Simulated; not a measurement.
Crystal: Mo.

```
CELL_PARAMETERS angstrom
-1.58381 1.58381 1.58381
1.58381 -1.58381 1.58381
1.58381 1.58381 -1.58381
ATOMIC_POSITIONS crystal
Mo 0.00000 0.00000 0.00000
```

Base run:

* Program: an electronic-structure code
* Functional: RPBE
* Potentials or basis: all-electron LAPW, scalar-relativistic
* Cutoff: 249 eV (chosen from the basis error)
* Basis error allowed: 0.001 eV/atom
* k mesh: 12 × 12 × 12
* Occupations: fermi-dirac, width 0.05 eV
* Spin: no spin polarisation

Its results: pressure 1.5 GPa.

Problem. The run is repeated on the same cell with these changes: functional from RPBE to r2SCAN. What comes out?

Solution. Pressure -4.5 GPa.

Wall-clock times: RPBE band structure, 7.7 s; r2SCAN band structure, 9.9 s. They ran on one thread of Arm Neoverse V1. Each time covers all that its run computed. The hosts were shared with other jobs. The program was a development build.
